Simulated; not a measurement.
This was printed by a script on the program through its Python package, for a single point of SrCuP, space group P6_3/mmc. What did the script look like? Level of theory: LDA, PAW, the default cutoff (420 eV here), 7×7×3 k-points, Fermi-Dirac smearing of 0.1 eV.

Input file `srcup.extxyz`:
```text
6
Lattice="4.10057238 0.0 0.0 -2.05028619 3.55119985 0.0 0.0 0.0 8.52574067" Properties=species:S:1:pos:R:3 pbc="T T T"
Sr    0.00000000    0.00000000    0.00000000
Sr    0.00000000    0.00000000    4.26287033
Cu    2.05028621    1.18373327    2.13143517
Cu   -0.00000002    2.36746658    6.39430550
P     2.05028621    1.18373327    6.39430550
P    -0.00000002    2.36746658    2.13143517
```

`python srcup_scf.py` gives:
```text
DeckWarning: basis.ecutwfc = 420 eV, auto-derived from the records' recommended cutoffs: set by Sr (normal level)
F = -21457.2431 eV for 6 atoms
E(sigma -> 0) = -21457.2285 eV, TS = 0.02925 eV
closed by deck_thresholds after 8 iterations
energy terms (eV)
  e_band                          -1094.36681
  e_kinetic                        1235.77629
  e_local                        -12780.62192
  e_nonlocal                       1271.13382
  e_hartree                        5434.09766
  e_xc                             -645.31283
  e_vxc                            -678.59954
  e_paw                           -9462.12475
  e_vpaw                          -1010.26990
  e_augmentation_tail                 0.00041
  e_ewald                         -6511.88483
  e_core_change                       1.72229
  e_smearing                         -0.02925
no band edges reported; Fermi level 10.091 eV
```
(Warnings from the package without file and line.)

One script that gives this output:

`srcup_scf.py`:
```python
"""Ground state of SrCuP at the given structure."""

import dft as az

srcup = az.Crystal.from_extxyz("srcup.extxyz")

# settings of the run
base = (
    srcup.calculation()
    .functional(az.Functional.LDA)
    .kpoints(spacing=0.26)
    .occupations("fermi_dirac")
    .pseudopotentials("paw")
    .band_table()
)
session = base.session()
planned = session.plan(threads=1)
outcome = planned.execute()
r = outcome.report

n_atoms = len(r["lattice"]["sites"])
print("F =", round(r["free_energy_ev"], 4), "eV for", n_atoms, "atoms")
print("E(sigma -> 0) =", round(r["energy_sigma0_ev"], 4), "eV, TS =", round(r["entropy_ts_ev"], 5), "eV")
print("closed by", r["closed_by"], "after", r["n_iterations"], "iterations")

print("energy terms (eV)")
for term, value in r["components"].items():
    if abs(value) > 1e-9:
        print(f"  {term:26s} {value:16.5f}")

edges = r.get("band_edges_ev")
if edges:
    print(f"band edges on the mesh: {edges[0]:.3f} and {edges[1]:.3f} eV, gap {edges[1] - edges[0]:.3f} eV")
else:
    print("no band edges reported; Fermi level", round(r["fermi_energy_ev"], 3), "eV")
```

Reading the output:
- Total energies depend on the potentials; only differences at equal settings carry meaning. A total without «per atom» is that of the cell as typed.
- No spin polarisation was allowed.
- The energy terms are those on the plane-wave grid, with the one-centre PAW part apart; e_band, e_vxc and e_vpaw aren't summands of the total.
- The mesh is modest for a metal, so energies can be off by several to tens of meV an atom and pressures by half a GPa or more; differences at equal mesh fare better.
- Only differences from the Fermi energy are physical; the zero of the scale is a convention.
- This cell is a computed structure, which may not be the phase found in nature.
- Gaps and levels are Kohn-Sham values on a finite set of k-points, without spin-orbit coupling.
- Cost: about 3 core-seconds.

(Lines on the test bed's own set-up are left out of the output.)
